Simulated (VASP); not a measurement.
# Cu3N (Pm-3m) in VASP: settings compared, part 2 of 2

VASP 6.6.1. Earlier steps stand in the parts before.

**5. Relaxation of cell and atoms, PBE**

This run uses another cell than the first one, of 14.08 Å³/atom, 1.021 times its volume.

Contents of INCAR:

```
  PREC = Accurate
  ENCUT = 600
  EDIFF = 1E-7
  ISMEAR = 1
  SIGMA = 0.1
  LREAL = F
  LASPH = T
  NELM = 80
  ALGO = Normal
  ISIF = 3
  LWAVE = F
  LCHARG = F
  GGA = PE
  IBRION = 2
  NSW = 90
  EDIFFG = -0.005
```

Contents of KPOINTS:

```
Automatic mesh
0
Gamma
  10 10 10
```

Contents of POSCAR:

```
Cu3N                                    
1.0
    3.8331530179     -0.0000000000      0.0000000000
    0.0000000000      3.8331530179      0.0000000000
   -0.0000000000     -0.0000000000      3.8331530179
  Cu              N             
     3     1
Direct
     0.5000000000000000    0.0000000000000000    0.0000000000000000
     0.0000000000000000    0.5000000000000000    0.0000000000000000
     0.0000000000000000    0.0000000000000000    0.5000000000000000
     0.0000000000000000    0.0000000000000000    0.0000000000000000
```

Run with:

```
cat potpaw_PBE.64/Cu/POTCAR potpaw_PBE.64/N/POTCAR > POTCAR
mpirun -np 1 vasp_std > vasp.out
```

It took 79 s on 1 thread of AMD EPYC 7R13 (Zen 3), shared host; peak memory 0.19 GiB.

The run converged. Its results:

```yaml
Free_energy: -18.3925 eV
Pressure_after_relaxing: 0.0 GPa
Band_gap_on_the_k_mesh: 0.26 eV, indirect (least direct gap 0.80 eV)
```

Final structure:
```xyz
4
Lattice="3.8332 0.0000 0.0000 0.0000 3.8332 0.0000 0.0000 0.0000 3.8332" Properties=species:S:1:pos:R:3 pbc="T T T"
Cu    1.9166    0.0000    0.0000
Cu    0.0000    1.9166    0.0000
Cu    0.0000    0.0000    1.9166
N     0.0000    0.0000    0.0000
```

Levels at points of the mesh, in eV from the valence-band top:
```csv
k point,band 17,band 18,band 19,band 20,band 21,band 22
"(0.00, 0.00, 0.00)",-1.78,-1.78,-1.74,0.96,5.23,5.23
"(0.50, 0.00, 0.00)",-1.78,-1.37,-1.37,1.53,3.32,6.68
"(0.50, 0.50, 0.00)",-1.04,-1.04,-0.66,0.26,3.51,4.80
"(0.50, 0.50, 0.50)",0.00,0.00,0.00,0.88,0.88,0.88
```

Caveat: the relaxation stopped at its first step, so nothing moved. Expect the measured gap to be larger: semilocal functionals such as PBE lack the derivative discontinuity.

**6. Relaxation of cell and atoms, AM05**

Contents of INCAR:

```
ALGO     = Normal         # electronic algorithm
EDIFF    = 1E-6           # SCF threshold, eV
EDIFFG   = -0.01          # ionic threshold
ENCUT    = 600            # plane-wave cutoff, eV
GGA      = AM             # functional
IBRION   = 2              # ionic algorithm
ISIF     = 3              # what is computed and relaxed
ISMEAR   = 1              # smearing method
LASPH    = T              # aspherical terms in the spheres
LCHARG   = F              # write CHGCAR
LREAL    = F              # projectors in reciprocal space
LWAVE    = F              # write WAVECAR
NELM     = 80             # most SCF steps
NSW      = 90             # ionic steps
PREC     = Accurate       # precision mode
SIGMA    = 0.1            # smearing width, eV
```

Contents of KPOINTS:

```
k-points
0
Gamma
  10 10 10
```

Contents of POSCAR:

```
Cu3N
1.0
    3.8070000000      0.0000000000      0.0000000000
    0.0000000000      3.8070000000      0.0000000000
    0.0000000000      0.0000000000      3.8070000000
Cu N
3 1
Direct
    0.5000000000      0.0000000000      0.0000000000
    0.0000000000      0.5000000000      0.0000000000
    0.0000000000      0.0000000000      0.5000000000
    0.0000000000      0.0000000000      0.0000000000
```

Potentials or basis: VASP PAW PBE potentials, release 64 (Cu, N).

Run with:

```
cat potpaw_PBE.64/Cu/POTCAR potpaw_PBE.64/N/POTCAR > POTCAR
mpirun -np 1 vasp_std > vasp.out
```

Run time: 2.8 min. Hardware: 1 thread of Intel Xeon Platinum 8488C (Sapphire Rapids), shared host; peak memory 0.21 GiB.

It converged, with:

```yaml
Free_energy: -19.4841 eV
Relaxed_volume: 13.43 Å³/atom
Relaxed_cell: a = 3.773 Å, b = 3.773 Å, c = 3.773 Å, α = 90.00°, β = 90.00°, γ = 90.00°
Space_group_after_relaxing_to_0.05_Å: Pm-3m (No. 221)
Energy_gained_by_relaxing: 4.1 meV/atom
Ionic_steps: 5
Pressure_after_relaxing: -0.1 GPa
Band_gap_on_the_k_mesh: 0.08 eV, indirect (least direct gap 0.62 eV)
```

Step by step:
| step | energy change (eV) | largest force (eV/Å) | pressure (GPa) | volume (Å³) |
| --- | --- | --- | --- | --- |
| 1 | 0.0000 | 0.0000 | -3.31 | 55.18 |
| 2 | -0.0124 | 0.0000 | 1.75 | 52.93 |
| 3 | -0.0164 | 0.0000 | 0.13 | 53.65 |
| 4 | -0.0164 | 0.0000 | -0.12 | 53.70 |
| 5 | -0.0164 | 0.0000 | -0.11 | 53.70 |

Final structure:
```
Cu N
1.0
     3.77280    0.00000    0.00000
     0.00000    3.77280    0.00000
     0.00000    0.00000    3.77280
Cu N
3 1
Direct
  0.50000 0.00000 0.00000
  0.00000 0.50000 0.00000
  0.00000 0.00000 0.50000
  0.00000 0.00000 0.00000
```

Levels at points of the mesh, in eV from the valence-band top:
```tsv
k point	band 17	band 18	band 19	band 20	band 21	band 22
(0.00, 0.00, 0.00)	-1.91	-1.91	-1.88	1.09	5.39	5.39
(0.50, 0.00, 0.00)	-1.91	-1.48	-1.48	1.66	3.35	6.96
(0.50, 0.50, 0.00)	-1.12	-1.12	-0.73	0.08	3.70	4.89
(0.50, 0.50, 0.50)	0.00	0.00	0.00	0.68	0.68	0.68
```

Caveat: the PAW data sets were made with another functional, which shifts forces and pressure a little. As with any semilocal functional, this AM05 gap is likely too small.

**7. Relaxation of cell and atoms, AM05**

This run uses another cell than the first one, of 13.43 Å³/atom, 0.973 times its volume.

Edit INCAR of step 6 so:

```diff
@@ -1,4 +1,4 @@
 ALGO     = Normal         # electronic algorithm
-EDIFF    = 1E-6           # SCF threshold, eV
-EDIFFG   = -0.01          # ionic threshold
+EDIFF    = 1E-7           # SCF threshold, eV
+EDIFFG   = -0.005         # ionic threshold
 ENCUT    = 600            # plane-wave cutoff, eV
```

KPOINTS is that of step 6.

Contents of POSCAR:

```
Cu3N                                    
1.0
    3.7727966098     -0.0000000000      0.0000000000
    0.0000000000      3.7727966098      0.0000000000
    0.0000000000      0.0000000000      3.7727966098
  Cu              N             
     3     1
Direct
     0.5000000000000000    0.0000000000000000    0.0000000000000000
     0.0000000000000000    0.5000000000000000    1.0000000000000000
     1.0000000000000000    1.0000000000000000    0.5000000000000000
     1.0000000000000000    1.0000000000000000    0.0000000000000000
```

Potentials or basis: VASP PAW PBE potentials, release 64 (Cu, N).

Run with:

```
cat potpaw_PBE.64/Cu/POTCAR potpaw_PBE.64/N/POTCAR > POTCAR
mpirun -np 1 vasp_std > vasp.out
```

OUTCAR:

```text
EDIFF = 1E-7
   EDIFFG = -0.005
   ENCUT = 600
   GGA = AM
   IBRION = 2
   ISIF = 3
   ISMEAR = 1
   LASPH = T
   LREAL = F
   NELM = 80
   NSW = 90
   PREC = Accurate

 ion  position               nearest neighbor table
   1  0.500  0.000  0.000-   4 1.89   4 1.89   2 2.67   3 2.67   2 2.67   2 2.67   3 2.67   3 2.67
                             3 2.67   2 2.67
   2  0.000  0.500  0.000-   4 1.89   4 1.89   1 2.67   3 2.67   1 2.67   3 2.67   3 2.67   3 2.67
                             1 2.67   1 2.67
   3  0.000  0.000  0.500-   4 1.89   4 1.89   1 2.67   1 2.67   2 2.67   2 2.67   2 2.67   2 2.67
                             1 2.67   1 2.67
   4  0.000  0.000  0.000-   1 1.89   2 1.89   3 1.89   3 1.89   2 1.89   1 1.89

  LATTYP: Found a simple cubic cell.
 ALAT       =     3.7727966098

  Lattice vectors:

 A1 = (   3.7727966098,   0.0000000000,   0.0000000000)
 A2 = (   0.0000000000,   3.7727966098,   0.0000000000)
 A3 = (   0.0000000000,   0.0000000000,   3.7727966098)

Analysis of symmetry for initial positions (statically):
=====================================================================
 Subroutine PRICEL returns:
 Original cell was already a primitive cell.

 Routine SETGRP: Setting up the symmetry group for a
 simple cubic supercell.
[... 180 lines left out ...]
  -------------------------------------------------------------------------------------
  Total       -0.0362409     -0.0362409     -0.0362409      0.0000000     -0.0000000      0.0000000
  in kB       -1.0812331     -1.0812331     -1.0812331      0.0000000     -0.0000000      0.0000000
  external PRESSURE =      -1.0812331 kB  Pullay stress =       0.0000000 kB
[... 63 lines left out ...]
--------------------------------------- Ionic step        3  -------------------------------------------

 number of electron      38.0000022 magnetization

 Free energy of the ion-electron system (eV)
  ---------------------------------------------------
  ext. energy  EPLUGINS =         0.00000000
  ---------------------------------------------------
  free energy    TOTEN  =       -19.48289804 eV

  energy without entropy =      -19.48304360  energy(sigma->0) =      -19.48294656

 E-fermi :   5.2151     XC(G=0): -11.0898

 val. band max:        5.1827600876   @ k =   0.5000   0.5000   0.5000
 cond. band min:       5.2592311458   @ k =   0.5000   0.5000   0.0000
 fundamental gap:      0.0764710582
 Fermi energy:         5.2151017160

 k-point     1 :       0.0000    0.0000    0.0000
  band No.  band energies     occupation
      1     -11.9117      2.00000
      2      -0.2932      2.00000
      3       0.1663      2.00000
      4       0.1663      2.00000
      5       0.1663      2.00000
      6       1.1047      2.00000
[... 613 lines left out ...]
     22      10.2542      0.00000
     23      11.6857      0.00000

 [... further k-points ...]

------------------------ aborting loop because EDIFF is reached ----------------------------------------

  FORCE on cell =-STRESS in cart. coord.  units (eV):
  Direction    XX          YY          ZZ          XY          YZ          ZX
  --------------------------------------------------------------------------------------
  -------------------------------------------------------------------------------------
  Total       -0.0013370     -0.0013370     -0.0013370     -0.0000000     -0.0000000      0.0000000
  in kB       -0.0399130     -0.0399130     -0.0399130     -0.0000000     -0.0000000      0.0000000
  external PRESSURE =      -0.0399130 kB  Pullay stress =       0.0000000 kB
[... 19 lines left out ...]
  FREE ENERGIE OF THE ION-ELECTRON SYSTEM (eV)
  ---------------------------------------------------
  free  energy   TOTEN  =       -19.4828980398 eV

  energy  without entropy=      -19.4830435960  energy(sigma->0) =      -19.48294656

 reached required accuracy - stopping structural energy minimisation
```

CONTCAR:

```text
Cu3N
   1.00000000000000
     3.7720236499678688   -0.0000000000000000    0.0000000000000000
     0.0000000000000000    3.7720236499678688   -0.0000000000000000
     0.0000000000000000   -0.0000000000000000    3.7720236499678688
  Cu              N
     3     1
Direct
     0.5000000000000000    0.0000000000000000    0.0000000000000000
     0.0000000000000000    0.5000000000000000    0.0000000000000000
     0.0000000000000000    0.0000000000000000    0.5000000000000000
     0.0000000000000000    0.0000000000000000    0.0000000000000000

  0.00000000E+00  0.00000000E+00  0.00000000E+00
  0.00000000E+00  0.00000000E+00  0.00000000E+00
  0.00000000E+00  0.00000000E+00  0.00000000E+00
  0.00000000E+00  0.00000000E+00  0.00000000E+00
```

Wall time 2.1 min (1 thread of Intel Xeon Platinum 8488C (Sapphire Rapids), shared host); peak memory 0.21 GiB.

Results:

```yaml
Free_energy: -19.4829 eV
Relaxed_volume: 13.42 Å³/atom
Relaxed_cell: a = 3.772 Å, b = 3.772 Å, c = 3.772 Å, α = 90.00°, β = 90.00°, γ = 90.00°
Space_group_after_relaxing_to_0.05_Å: Pm-3m (No. 221)
Energy_gained_by_relaxing: 0.0 meV/atom
Ionic_steps: 3
Pressure_after_relaxing: 0.0 GPa
Band_gap_on_the_k_mesh: 0.08 eV, indirect (least direct gap 0.62 eV)
```

Final structure:
```cif
data_structure
_symmetry_space_group_name_H-M 'P 1'
_symmetry_Int_Tables_number 1
_cell_length_a 3.7720
_cell_length_b 3.7720
_cell_length_c 3.7720
_cell_angle_alpha 90.000
_cell_angle_beta 90.000
_cell_angle_gamma 90.000
_cell_volume 53.67
loop_
_atom_site_label
_atom_site_type_symbol
_atom_site_fract_x
_atom_site_fract_y
_atom_site_fract_z
_atom_site_occupancy
Cu1 Cu 0.50000 0.00000 0.00000 1
Cu2 Cu 0.00000 0.50000 0.00000 1
Cu3 Cu 0.00000 0.00000 0.50000 1
N1 N 0.00000 0.00000 0.00000 1
```

Levels at points of the mesh, in eV from the valence-band top:
| k point | band 16 | band 17 | band 18 | band 19 | band 20 | band 21 | band 22 | band 23 |
| --- | --- | --- | --- | --- | --- | --- | --- | --- |
| (0.00, 0.00, 0.00) | -1.91 | -1.91 | -1.91 | -1.88 | 1.09 | 5.40 | 5.40 | 6.64 |
| (0.50, 0.00, 0.00) | -2.29 | -1.91 | -1.48 | -1.48 | 1.66 | 3.35 | 6.97 | 7.25 |
| (0.50, 0.50, 0.00) | -2.25 | -1.12 | -1.12 | -0.73 | 0.08 | 3.70 | 4.90 | 4.90 |
| (0.50, 0.50, 0.50) | -1.96 | 0.00 | 0.00 | 0.00 | 0.68 | 0.68 | 0.68 | 6.13 |

Caveat: the PAW data sets were made with another functional, which shifts forces and pressure a little. A k mesh can miss the band edges.

**8. Overview**

| level | potentials or basis | gap on the mesh (eV) | pressure (GPa) |
| --- | --- | --- | --- |
| LDA | VASP PAW LDA potentials, release 64 (Cu, N) | none | 0.0 |
| PBE | VASP PAW PBE potentials, release 64 (Cu, N) | 0.26 | 0.0 |
| AM05 | VASP PAW PBE potentials, release 64 (Cu, N) | 0.08 | 0.0 |

Alike in all rows: task relaxation of cell and atoms; no spin polarisation; cell relaxed; k mesh 10 × 10 × 10; cutoff (eV) 600; smearing methfessel-paxton 0.1 eV.

Caveats: the relaxation stopped at its first step, so nothing moved (some runs); the run has no spin polarisation (some runs); the PAW data sets were made with another functional, which shifts forces and pressure a little (some runs).

Total energies depend on the potentials used, so only differences within one code and one set of settings carry meaning.
